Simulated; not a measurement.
The system is ZrS.

```xyz
2
Lattice="0.0000 2.6250 2.6250 2.6250 0.0000 2.6250 2.6250 2.6250 0.0000" Properties=species:S:1:pos:R:3 pbc="T T T"
Zr    0.0000    0.0000    0.0000
S     2.6250    2.6250    2.6250
```

Base run:

- Program: an electronic-structure code
- Functional: PBEsol
- Potentials or basis: all-electron LAPW, scalar-relativistic
- Cutoff: 212 eV
- Density cutoff: 847 eV
- Basis error allowed: 0.001 eV/atom
- k mesh: 9 × 9 × 9
- Occupations: fermi-dirac, width 0.05 eV
- Spin: no spin polarisation
- Hubbard terms: Zr d U = 4 eV

Its results: band gap on the k mesh none (metal or under the smearing width); pressure -1.9 GPa.

**Question.** After a change of settings the same cell gave: band gap on the k mesh none (metal or under the smearing width); pressure -4.4 GPa. Which change was it?
A. hubbard terms from Zr d U = 4 eV to none
B. potentials or basis from all-electron LAPW, scalar-relativistic to all-electron PAW datasets made for the crystal; hubbard terms from Zr d U = 4 eV to none
C. hubbard terms from Zr d U = 4 eV to Zr d U = 2 eV
D. hubbard terms from Zr d U = 4 eV to Zr d U = 6 eV

**Answer.** C.

Caveats: U is the effective U less J, on atomic orbitals that reach past the spheres; U without spin polarisation on a metal has little footing.

Not every run made on this cell is shown here.

Timing: 12 timed runs behind this (inputs of 2 atoms) took 3 to 11 s of wall time each (median 4.1 s), on one thread of various AMD EPYC, Arm Neoverse and Intel Xeon processors. Among them: PBEsol band structure (2 runs), 3 to 3.2 s each; PBEsol single point (2 runs), 6.2 to 8.4 s each. The times give a sense of scale, and aren't a controlled comparison. The hosts were shared, and the program was a development build.
